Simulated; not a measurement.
# SrMg2Sb2: the cost of one run

Program: an electronic-structure code. Level of theory: DFT PBE, scalar-relativistic, plane waves, PAW. These are calculated values, not measurements.

2 further runs of the same task are left out: 2 set aside as unsound or not needed.

## Step 1: The structure to begin with

The structure is trigonal, space group P-3m1 (No. 164). The conventional cell has a = 4.747 Å, b = 4.747 Å, c = 7.879 Å, α = 90.00°, β = 90.00°, γ = 120.00°. Around Sr (site symmetry -3m) lie 6 Sb at 3.40 Å. Mg (site symmetry 3m) has 4 Sb at 2.89 to 2.92 Å as nearest neighbours. Sb (site symmetry 3m) is surrounded by 4 Mg at 2.89 to 2.92 Å.

Coordinates:

```
CELL_PARAMETERS angstrom
4.74669 0.00000 0.00000
-2.37334 4.11075 0.00000
0.00000 0.00000 7.87854
ATOMIC_POSITIONS crystal
Sr 0.00000 0.00000 0.00000
Mg 0.33333 0.66667 0.62752
Mg 0.66667 0.33333 0.37248
Sb 0.33333 0.66667 0.25626
Sb 0.66667 0.33333 0.74374
```

This cell was relaxed beforehand with the same method: volume 30.75 Å³/atom, gap on the mesh 1.04 eV.

## Step 2: Plan of the line

The energy is mapped over volume and the cell's shape.

The axes are (1) volume per atom: 5 values from 27.06 to 34.44 Å³; (2) c/a of the conventional cell: 5 values from 1.384 to 1.991.

Relaxed at each point: the atoms inside the fixed cell. Energies count from the relaxed crystal. Points are written as (first, second).

## Step 3: Point (27.06 Å³, 1.384)

Input file input.yaml:

```yaml
crystal:
  lattice:
    - [4.8331558896, 0.0, 0.0]
    - [-2.4165779448, 4.1856357808, 0.0]
    - [0.0, 0.0, 6.6871544888]
  atoms:
    - { symbol: Sr, position: [0.0, 0.0, 0.0] }
    - { symbol: Mg, position: [0.3333333333, 0.6666666667, 0.6275168591] }
    - { symbol: Mg, position: [0.6666666667, 0.3333333333, 0.3724831409] }
    - { symbol: Sb, position: [0.3333333333, 0.6666666667, 0.2562640237] }
    - { symbol: Sb, position: [0.6666666667, 0.3333333333, 0.7437359763] }
basis:
  ecutwfc: 520.0
kpoints:
  mp_grid: { grid: [9, 9, 4] }
hamiltonian:
  xc: pbe
scf:
  occupations: { method: gaussian, width: 0.05 }
output:
  forces: true
  stress: true
  eigenvalues: true
relax:
  adjacent_minimum: "off"
  f_tol: 0.01
  max_steps: 30
```

Launch:

```
$ dft run input.yaml --threads 1 --pin off --max-ram 2048MiB --backend cpu --events-out ev --progress --plain --runs-dir out
```

What time and memory should one allow on 1 thread of Intel Xeon 6975P-C (Granite Rapids), shared host?

About 29 s, with a peak of 0.57 GiB.
